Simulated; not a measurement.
A plane-wave DFT run (scalar-relativistic PAW potentials unless the input names others): input and command.

```yaml
crystal:
  lattice:
    - [0.0, 2.335, 2.335]
    - [2.335, 0.0, 2.335]
    - [2.335, 2.335, 0.0]
  atoms:
    - { symbol: Be, position: [0.2692719486, 0.2692719486, 0.2307280514] }
    - { symbol: Be, position: [0.75, 0.75, 0.75] }
    - { symbol: B, position: [0.0, 0.0, 0.0] }
  symmetry: { detect: false }
basis:
  ecutwfc: 420
kpoints:
  mp_grid: { grid: [14, 14, 14] }
hamiltonian:
  xc: pbe
scf:
  occupations: { method: gaussian, width: 0.1 }
output:
  forces: true
  eigenvalues: true
  stress: true
```

```bash
dft run input.yaml --threads 1 --pin off --max-ram 1331MiB --backend cpu --events-out ev --progress --plain --runs-dir out
```

Abridged log:
```
Basis set: ecut = 420 eV, 531 PW (Γ), exchange–correlation on 48×48×48 points (8 copies of the dense FFT grid, shifted against one another)
Bands: 8, of which v1, the nominal top of the filled ones, is band 4 counted from 1 (3 counted from 0)
Symmetry: 1 space group operations
k-points: 1376 of 2744 (time reversal used)
SCF iter   1: F=—  HF=-341.252101 eV  |F-HF|=—  |Δ(HF+E_count)|=         —  Δρ=1.48e-3  dr2=6.73e-4  ethr=1.77e-3  ⟨swp⟩=5.0  Hψ=83759  notcnv=0
SCF iter   2: F=—  HF=-341.252005 eV  |F-HF|=—  |Δ(HF+E_count)|=   9.68e-5  Δρ=3.41e-4  dr2=1.39e-5  ethr=9.62e-6  ⟨swp⟩=1.6  Hψ=23283  notcnv=0
SCF iter   3: F=—  HF=-341.252021 eV  |F-HF|=—  |Δ(HF+E_count)|=   1.65e-5  Δρ=1.36e-4  dr2=1.62e-6  ethr=1.98e-7  ⟨swp⟩=2.0  Hψ=14564  notcnv=0
SCF iter   4: F=-341.252023 eV  HF=-341.252023 eV  |F-HF|=2.17e-8  |Δ(HF+E_count)|=   1.50e-6  Δρ=1.14e-5  dr2=1.13e-8  ethr=2.32e-8  ⟨swp⟩=2.7  Hψ=15897  notcnv=0
SCF iter   5: F=-341.252023 eV  HF=-341.252023 eV  |F-HF|=1.19e-9  |Δ(HF+E_count)|=   2.36e-8  Δρ=2.19e-6  dr2=6.67e-10  ethr=1.61e-10  ⟨swp⟩=2.2  Hψ=15242  notcnv=0
SCF iter   6: F=-341.252023 eV  HF=-341.252023 eV  |F-HF|=5.68e-13  |Δ(HF+E_count)|=   1.31e-9  Δρ=1.87e-7  dr2=9.92e-12  ethr=9.53e-12  ⟨swp⟩=1.7  Hψ=35645  notcnv=0
SCF 1 converged in 6 iterations: F = -341.252023 eV  dr2 = 9.92e-12
SCF converged after 6 iterations
Free energy (F): -341.252023 eV
Harris-Foulkes:  -341.252023 eV  (|F-HF|=5.68e-13)
Internal energy: -341.247895 eV  (E = F + TS)
E sigma→0 (E₀):  -341.249959 eV
Entropy (-TS):   -0.004128 eV (-1.376 meV/atom)
Fermi energy:    6.281085 eV
--- Forces (eV/Å), atoms counted from 1 ---
  atom   1  Be     0.00000000    -0.00000001    -0.51454346
  atom   2  Be     0.00000002    -0.00000002     0.07554783
  atom   3  B     -0.00000001     0.00000005     0.43899490
--- Stress (GPa, compression-positive) ---
       -8.347222      -1.346437       0.000000
       -1.346437      -8.347222       0.000000
        0.000000       0.000000      -7.698631
  P = ⅓ Tr σ = -8.1310 GPa (-81.310 kbar)
```

Apart from outputs and empty bands, the input differs from a reference run on usual settings in crystal.symmetry: not typed → {"detect": false}. The reference, at the same geometry (not necessarily relaxed), gave pressure -8.13 GPa, largest force 0.515 eV/Å, no gap on the mesh. This run converged in 6 SCF iterations (reference: 6) with an energy at zero smearing within 0.01 meV/atom of the reference's, pressure -8.13 GPa, largest force 0.515 eV/Å, no gap on the mesh.

Run times: of two timed runs behind this (inputs of 3 atoms), the shorter took 12 s of wall time and the longer 51 s, on one thread (processor not recorded). Among them: PBE single point, 12 s. The program was a development build.
